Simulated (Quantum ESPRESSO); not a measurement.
SiO2:

```
Si O
1.0
     3.97557    2.29530    2.61654
    -3.97557    2.29530    2.61654
     0.00000   -4.59060    2.61654
Si O
3 6
Direct
  0.28433 0.50000 0.71567
  0.50000 0.71567 0.28433
  0.71567 0.28433 0.50000
  0.33352 0.66648 0.00000
  0.66648 0.00000 0.33352
  0.00000 0.33352 0.66648
  0.69051 0.50000 0.30949
  0.50000 0.30949 0.69051
  0.30949 0.69051 0.50000
```

The cell comes from a database or a generator and needn't be the stable form of this composition.

```yaml
Program: Quantum ESPRESSO 7.5
Task: single point
Functional: PBE
Potentials_or_basis: SSSP 1.3 efficiency PBE
Cutoff: 748 eV
Density_cutoff: 5987 eV
k_mesh: 5 × 5 × 5
Occupations: fermi-dirac, width 0.05 eV
Spin: no spin polarisation
```

On this cell: pressure 4.4 GPa; largest force 0.457 eV/Å; band gap on the k mesh 5.70 eV, indirect (least direct gap 5.73 eV).

The same run follows on a disturbed copy (atoms moved at random, drawn with an rms of 0.05 Å):

```
CELL_PARAMETERS angstrom
3.97557 2.29530 2.61654
-3.97557 2.29530 2.61654
0.00000 -4.59060 2.61654
ATOMIC_POSITIONS crystal
Si 0.29809 0.51104 0.71716
Si 0.50199 0.72280 0.28192
Si 0.72500 0.28199 0.50598
O 0.32883 0.66441 0.99771
O 0.65689 0.99418 0.31737
O 0.00316 0.33678 0.66226
O 0.69334 0.49740 0.31900
O 0.49368 0.31114 0.69276
O 0.31652 0.69124 0.50483
```

Question: What does the disturbed cell give?

Answer: The energy moves by +58.3 meV/atom; pressure 6.2 GPa; largest force 4.456 eV/Å; band gap on the k mesh 5.64 eV, indirect (least direct gap 5.70 eV).

Forces in eV/Å, atoms in the order of the input:
```
Si  -0.481 -1.643 -2.369
Si   2.248 -2.283 -2.588
Si  -1.508 -0.504 -1.981
O   -0.556 -0.958  1.419
O   -1.420  1.590  3.912
O    1.314 -0.044  1.616
O   -1.274  1.163 -0.153
O    2.942  0.653  0.091
O   -1.265  2.025  0.053
```

Stress tensor (GPa, compression positive):
```
 4.58 -2.76 -0.33
-2.76  6.96  0.72
-0.33  0.72  7.02
```

Caveats: an odd mesh through Γ misses points on the zone boundary, where band edges often lie.

Of two timed runs behind this (PBE single point; inputs of 9 atoms), the shorter took 97 s of wall time and the longer 4.4 min, on one thread of Arm Neoverse V2. Launch command of the longer: `OMP_NUM_THREADS=1 pw.x -in pw.in > pw.out`. The hosts were shared with other jobs, which can slow a run.
